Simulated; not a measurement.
Crystal: LaSi2Ru3.

```
La Ru Si
1.0
     5.79927    0.00000    0.00000
    -2.89963    5.02231    0.00000
     0.00000    0.00000    3.49226
La Ru Si
1 3 2
Direct
  0.00000 0.00000 0.00000
  0.50000 0.00000 0.50000
  0.50000 0.50000 0.50000
  0.00000 0.50000 0.50000
  0.66667 0.33333 0.00000
  0.33333 0.66667 0.00000
```

The cell comes from a database or a generator and needn't be the stable form of this composition.

- Program: an electronic-structure code
- Task: single point
- Functional: PBE
- Potentials or basis: built-in PAW
- Cutoff: 420 eV (not typed: the program's choice for these potentials)
- k mesh: 6 × 6 × 8
- Occupations: fermi-dirac, width 0.05 eV
- Spin: no spin polarisation

On this cell: pressure -0.5 GPa; largest force under 0.003 eV/Å; band gap on the k mesh none (metal or under the smearing width).

The same run follows on a disturbed copy (atoms moved at random, drawn with an rms of 0.05 Å):

```
La Ru Si
1.0
     5.79927    0.00000    0.00000
    -2.89963    5.02231    0.00000
     0.00000    0.00000    3.49226
La Ru Si
1 3 2
Direct
  0.01063 0.00089 0.98895
  0.49731 0.00116 0.49757
  0.49904 0.50514 0.49213
  0.99904 0.49478 0.51926
  0.66685 0.33462 0.99317
  0.33596 0.66125 0.99887
```

Task: What changes?

Result: The energy (extrapolated to zero smearing) moves by +10.3 meV/atom; pressure -0.1 GPa; largest force 0.808 eV/Å; band gap on the k mesh none (metal or under the smearing width).

Forces in eV/Å, atoms in the order of the input:
```
La  -0.205 -0.071  0.100
Ru   0.049 -0.032 -0.085
Ru   0.504 -0.236  0.134
Ru  -0.034  0.068 -0.805
Si  -0.033 -0.060  0.547
Si  -0.281  0.332  0.108
```

Stress tensor (GPa, compression positive):
```
-0.60  0.03  0.01
 0.03 -0.92 -0.08
 0.01 -0.08  1.19
```

Of two timed runs behind this (PBE single point; inputs of 6 atoms), the shorter needed 5.7 s of wall time and the longer 41 s, on 2 threads of Arm Neoverse V1. Launch command: `dft run input.yaml --threads 2 --pin off --max-ram 5120MiB --backend cpu --events-out ev --progress --plain --runs-dir out`. The hosts were shared, and the program was a development build.
